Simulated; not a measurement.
Crystal: CdCl2.

```xyz
3
Lattice="1.9250 1.1114 5.8200 -1.9250 1.1114 5.8200 0.0000 -2.2228 5.8200" Properties=species:S:1:pos:R:3 pbc="T T T"
Cd    0.0000    0.0000    0.0000
Cl    0.0000    0.0000   13.0950
Cl    0.0000    0.0000    4.3650
```

- Program: an electronic-structure code
- Task: single point
- Functional: PBE
- Potentials or basis: built-in PAW
- Cutoff: 420 eV (not typed: the program's choice for these potentials)
- k mesh: 8 × 8 × 8
- Occupations: fermi-dirac, width 0.05 eV
- Spin: no spin polarisation

On this cell: pressure 1.5 GPa; largest force 0.089 eV/Å; band gap on the k mesh 3.42 eV, indirect (least direct gap 3.62 eV).

The same run follows on a disturbed copy (atoms moved at random, drawn with an rms of 0.05 Å):

```
CELL_PARAMETERS angstrom
1.92500 1.11140 5.82000
-1.92500 1.11140 5.82000
0.00000 -2.22280 5.82000
ATOMIC_POSITIONS crystal
Cd 0.00264 0.99936 0.00238
Cl 0.75445 0.73800 0.75479
Cl 0.23939 0.24912 0.25854
```

**Question.** What does the disturbed cell give?

**Answer.** The energy moves by +2.6 meV/atom; pressure 1.5 GPa; largest force 0.278 eV/Å; band gap on the k mesh 3.40 eV, indirect (least direct gap 3.60 eV).

Forces on the atoms (eV/Å):
```
Cd   0.021 -0.073 -0.268
Cl  -0.060  0.029  0.048
Cl   0.040  0.044  0.220
```

Stress tensor (GPa, compression positive):
```
 1.62 -0.06 -0.26
-0.06  1.58 -0.04
-0.26 -0.04  1.37
```

Caveats: the cell's inner coordinates are idealised or old, which leaves forces on the atoms.

A k mesh can miss the band edges.

Cost: of two timed runs behind this (PBE single point; inputs of 3 atoms), the shorter needed 2.9 s of wall time and the longer 27 s, on 2 threads of Intel Xeon at 2.7 GHz. Launch command: `dft run input.yaml --threads 2 --pin off --max-ram 5120MiB --backend cpu --events-out ev --progress --plain --runs-dir out`. The hosts were shared with other jobs. The program was a development build.
